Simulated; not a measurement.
SnS:

```
Sn S
1.0
     2.07400   -5.74000    0.00000
     2.07400    5.74000    0.00000
     0.00000    0.00000    4.17700
Sn S
2 2
Cartesian
  2.0740 4.3624 3.1327
  2.0740 -4.3624 1.0442
  2.0740 1.7335 3.1327
  2.0740 -1.7335 1.0442
```

Measurements of this composition are mostly on another form, of space group No. 62.

Program: an electronic-structure code. Alike in all runs: potentials or basis built-in PAW; cell as given; k mesh 7 × 7 × 7; smearing fermi-dirac 0.05 eV. Hardware: 2 threads of Arm Neoverse V2, with other jobs on the host.

Order these runs on this cell by their wall time, lowest first.
A. task band structure; level r2SCAN; spin SOC, no magnetisation; cutoff (eV) 500; points for each segment of the path 14
B. task single point; level PBE; spin off; cutoff (eV) 250
C. task band structure; level SVWN5; spin off; cutoff (eV) 420; points for each segment of the path 14

B (2.1 s), C (14 s), A (150 s).

Caveats: the cell was measured hot, at 905 K; the cutoff lies under the one recommended for these potentials (some runs).
